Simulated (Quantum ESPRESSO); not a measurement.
AgAu:

```
CELL_PARAMETERS angstrom
1.45759 0.84154 4.73064
-1.45759 0.84154 4.73064
0.00000 -1.68308 4.73064
ATOMIC_POSITIONS crystal
Au 0.50000 0.50000 0.50000
Ag 0.00000 0.00000 0.00000
```

The cell comes from a database or a generator and needn't be the stable form of this composition.

| Property | Result |
| --- | --- |
| Program | Quantum ESPRESSO 7.5 |
| Task | single point |
| Functional | PBEsol |
| Potentials or basis | GBRV 1.5 PBEsol |
| Cutoff | 762 eV |
| Density cutoff | 6095 eV |
| k mesh | 11 × 11 × 11 |
| Occupations | fermi-dirac, width 0.05 eV |
| Spin | no spin polarisation |

On this cell: pressure -5.1 GPa; largest force under 0.003 eV/Å; band gap on the k mesh none (metal or under the smearing width).

The same run follows on a disturbed copy (atoms moved at random, drawn with an rms of 0.05 Å):

```xyz
2
Lattice="1.4576 0.8415 4.7306 -1.4576 0.8415 4.7306 0.0000 -1.6831 4.7306" Properties=species:S:1:pos:R:3 pbc="T T T"
Au   -0.0030   -0.0444    7.1210
Ag    0.0098   -0.0082   -0.0118
```

Question: What does the disturbed cell give?

Answer: The energy (extrapolated to zero smearing) moves by +2.5 meV/atom; pressure -5.0 GPa; largest force 0.230 eV/Å; band gap on the k mesh none (metal or under the smearing width).

Forces in eV/Å, atoms in the order of the input:
```
Au   0.015  0.040 -0.226
Ag  -0.015 -0.040  0.226
```

Stress tensor (GPa, compression positive):
```
-5.68  0.01 -0.04
 0.01 -5.76 -0.05
-0.04 -0.05 -3.49
```

Of two timed runs behind this (PBEsol single point; inputs of 2 atoms), the shorter took 91 s of wall time and the longer 6.3 min, on 2 MPI ranks of Arm Neoverse V2. Launch command of the longer: `OMP_NUM_THREADS=1 mpirun -n 2 pw.x -nk 2 -in pw.in > pw.out`. The hosts were shared with other jobs, which can slow a run.
